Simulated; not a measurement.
CdTe: pressure and energy above lowest point against volume scale

Free energy against uniform scaling of the volume at fixed shape and fractions; periodic cell, basis, potentials, k mesh and filling as listed. The results are calculated, by an electronic-structure code.

The cell before it is scaled or strained (space group P6_3mc, No. 186):
```
CELL_PARAMETERS angstrom
4.63330 0.00000 0.00000
-2.31660 4.01250 0.00000
0.00000 0.00000 7.60240
ATOMIC_POSITIONS crystal
Cd 0.33333 0.66667 0.00036
Cd 0.66667 0.33333 0.50036
Te 0.33333 0.66667 0.37464
Te 0.66667 0.33333 0.87464
```

Settings of every row: functional LDA; dispersion none; potentials PAW; wave cutoff 500 eV; density cutoff 2000 eV; k mesh 6x6x4; k shift 0x0x0; occupations fixed; smearing width 0 eV; spin none.

Limits: coarse k mesh, up to 40 meV an atom off; minimum outside the range; no spin-orbit coupling, which can matter with elements this heavy; the cell comes from a prototype or a list of computed structures and needn't be the stable phase.

```
row  volume scale  V (Å³/atom)  pressure (GPa)  energy above lowest point (meV/atom)
  1          0.94       33.214            -0.4                                     0
  2          0.96       33.921           -1.28                                   3.8
  3          0.98       34.628               ?                                     ?
  4             1       35.334           -2.75                                  21.8
  5          1.02       36.041           -3.35                                  35.3
  6          1.04       36.748           -3.88                                  51.3
  7          1.06       37.454           -4.35                                  69.5
```

Question: what pressure and energy above lowest point should row 3 give?

Worked fit of pressure. Take u = (V_r/V)^(2/3) − 1 with V_r = 35.688 Å³ an atom, which is twice the finite (Eulerian) strain; such expansions in the strain, on which the Birch-Murnaghan equation of state is built, carry the rest volume and the bulk modulus. The shown rows have u = 0.04906, 0.03443, 0.00667, -0.00654, -0.01932, -0.03169. Least squares give pressure = −3.06 + 45.94 × u + 168.2 × u² GPa; a straight line predicts inner rows, each left out in turn, worse (root mean square 0.11 against 0.0055 GPa). All shown rows lie on it to the printed digit. The withheld row has u = 0.0203, so the fit gives −3.06 + 45.94 × (0.0203) + 168.2 × (0.0203)² = -2.06 GPa.

The calculation gave -2.06 GPa. The fit meets it to the printed digit.

Worked fit of energy above lowest point. Take u = (V_r/V)^(2/3) − 1 with V_r = 35.688 Å³ an atom, which is twice the finite (Eulerian) strain; such expansions in the strain, on which the Birch-Murnaghan equation of state is built, carry the rest volume and the bulk modulus. The shown rows have u = 0.04906, 0.03443, 0.00667, -0.00654, -0.01932, -0.03169. Least squares give energy above lowest point = 28.23 − 1021.7 × u + 8953 × u² + 2939 × u³ meV/atom; a parabola predicts inner rows, each left out in turn, worse (root mean square 0.062 against 0.03 meV/atom). All shown rows lie on it to the printed digit. The withheld row has u = 0.0203, so the fit gives 28.23 − 1021.7 × (0.0203) + 8953 × (0.0203)² + 2939 × (0.0203)³ = 11.2 meV/atom.

The calculation gave 11.2 meV/atom. The fit meets it to the printed digit.

Cost: 7 timed runs behind this (inputs of 4 atoms) took 5.5 to 7.7 s of wall time each (median 6.7 s), on one thread of Intel Xeon at 2.3 GHz. The hosts were shared, so the times are rough. The program was a development build.
